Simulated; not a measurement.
# InP: strain energy, fitted

InP, F-43m, a = 5.960 Å. The program: PBE, PAW, 420 eV, Γ-centred 8×8×6 mesh on 4 atoms, Gaussian smearing 0.02 eV; no spin polarisation. Series: shear of c along a, cell held, atoms relaxed; x is the strain in per cent (engineering shear). The axes a, b, c are those of the computed cell (4.214, 4.214, 5.960 Å), along [1 1 0], [-1 1 0], [0 0 1] of the cell named above. y is the free energy over the unstrained cell, V0 = 26.461 Å³/atom. Symmetry makes y even in x.

| x (%) | y (meV/atom) |
| --- | --- |
| 0.0 | 0.00 |
| 2.0 | 1.37 |
| 4.0 | 5.46 |
| 6.0 | 12.25 |
| 8.0 | 21.70 |
| 12.0 | ? |

Q: Fit y = c2 x² + c4 x⁴ to the other rows, turn c2 into a modulus, and predict the missing energy.

A: Least squares on the rows shown. y = 0.34193 x² − 4.4809×10⁻⁵ x⁴. In eV per unit strain² c2 is 3.419; this is the shear stiffness (E = ½ C V0 γ²): 2 × 3.419 × 160.2 / (26.461) = 41 GPa. At x = 12.0 the fit asked for gives 48.31 meV/atom. The run gave 48.29 meV/atom, so the fit is 0.02 meV/atom too high, a small miss on the scale of the series. The form still works here, 50 % of the fitted range beyond its end.

Cost: 12 of the runs behind this (inputs of 4 atoms) needed 6.4 to 48 s of wall time each (median 32 s), on one thread of Intel Xeon 6975P-C (Granite Rapids). For example: PBE single point, 6.4 s; PBE relaxation (5 runs), 33 to 48 s each. Each time covers all that its run computed. The hosts were shared, so the times are rough. The program was a development build.
